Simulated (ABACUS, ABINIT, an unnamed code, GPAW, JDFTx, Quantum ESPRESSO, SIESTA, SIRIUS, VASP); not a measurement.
**YN: 10 runs at one level of theory**

```
Y N
1.0
     0.00000    2.43850    2.43850
     2.43850    0.00000    2.43850
     2.43850    2.43850    0.00000
Y N
1 1
Direct
  0.00000 0.00000 0.00000
  0.50000 0.50000 0.50000
```

Alike in all runs: task single point; functional PBE; k mesh 9 × 9 × 9; occupations fermi-dirac, width 0.05 eV; no spin polarisation; no spin-orbit coupling. Pressure is positive in compression and, in plane waves, holds the error of the finite cutoff, which the unnamed code's Pulay term estimates and takes out.

| program and potentials | plane-wave cutoff (eV) | notes | pressure (GPa) |
| --- | --- | --- | --- |
| SIESTA, files PseudoDojo sr-pbe-0.4.1-standard, DZP (energy shift 0.003 Ry; two zetas on semicore shells) | - | atomic basis | 4.58 |
| unnamed code, unnamed-code PAW (earlier soft set) | 420 | Pulay term of +0.16 GPa included | 2.97 |
| SIRIUS, PseudoDojo 0.4.1 PBE standard (scalar relativistic) | 1152 | - | 2.93 |
| unnamed code, all-electron LAPW, scalar-relativistic | - | - | 2.98 |
| Quantum ESPRESSO, SSSP 1.3 efficiency PBE | 816 | - | ? |
| JDFTx, PseudoDojo-SR-PBE-0.5-standard | 1143 | - | 2.93 |
| ABACUS, PseudoDojo NC SR 0.4.1 PBE standard, plane waves | 1143 | - | 2.88 |
| GPAW, GPAW PAW data sets (gpaw-data 1.2.1) | 800 | - | 1.73 |
| VASP, PBE PAW files N, Y_sv, 520 eV | 520 | - | 2.78 |
| ABINIT, JTH PAW PBE v2.0 | 707 | - | 2.85 |

Q: Estimate from the other rows what the run with Quantum ESPRESSO, SSSP 1.3 efficiency PBE gave.

A: Pressure 2.64 GPa. The other rows, which needn't bracket it: pressure 1.73 to 4.58.

Time and hardware: 10 timed runs behind this (inputs of 2 atoms), on 1 to 4 threads or MPI ranks of various AMD EPYC, Arm Neoverse and Intel Xeon processors. Of these: PBE single point in the unnamed code (2 runs), 0.97 to 6.3 s each on one thread. Each time covers all that its run computed. The hosts were shared, and the unnamed code was a development build. The version of Quantum ESPRESSO was 7.5.
